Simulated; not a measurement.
## TiSi: equation of state with PBE0

Crystal: TiSi.

```
CELL_PARAMETERS angstrom
3.79895 0.00000 0.00000
0.00000 1.80670 2.13948
0.00000 -1.80670 2.13948
ATOMIC_POSITIONS crystal
Ti 0.00000 0.04484 0.04484
Si 0.50000 0.55666 0.55666
```

The cell comes from a database or a generator and needn't be the stable form of this composition.

```json
{"Program": "unnamed code", "Task": "equation of state", "Functional": "PBE0", "Potentials or basis": "built-in PAW", "Cutoff": "420 eV", "Density cutoff": "1680 eV", "k mesh": "4 × 6 × 6", "Occupations": "fermi-dirac, width 0.05 eV", "Spin": "no spin polarisation"}
```

| Item | Value |
| --- | --- |
| Equilibrium volume | 14.40 Å³/atom |
| Bulk modulus at fixed shape and positions | 144 GPa |
| Pressure derivative of the bulk modulus | 2.9 (rough: it moves with the points fitted) |

Energy against volume, from the lowest point:
```
volume (Å³/atom)  energy (meV/atom)
          13.803              11.96
          14.097               2.86
          14.391               0.00
          14.684               2.76
          14.978               9.62
          15.272              21.85
          15.566              38.23
```

All runs of the series together: 7.6 min on 2 threads of Intel(R) Xeon(R) Processor @ 2.50GHz (Skylake/Cascade Lake), on a shared host.

Caveat: the k mesh is coarse (spacing up to 0.41 Å⁻¹), so the values aren't converged, least of all with exact exchange; the cell was scaled at fixed shape and fractional positions, which overstates the stiffness of a crystal with free parameters, most of all of layers and chains; the PAW data sets were made with another functional, which shifts forces and pressure a little.
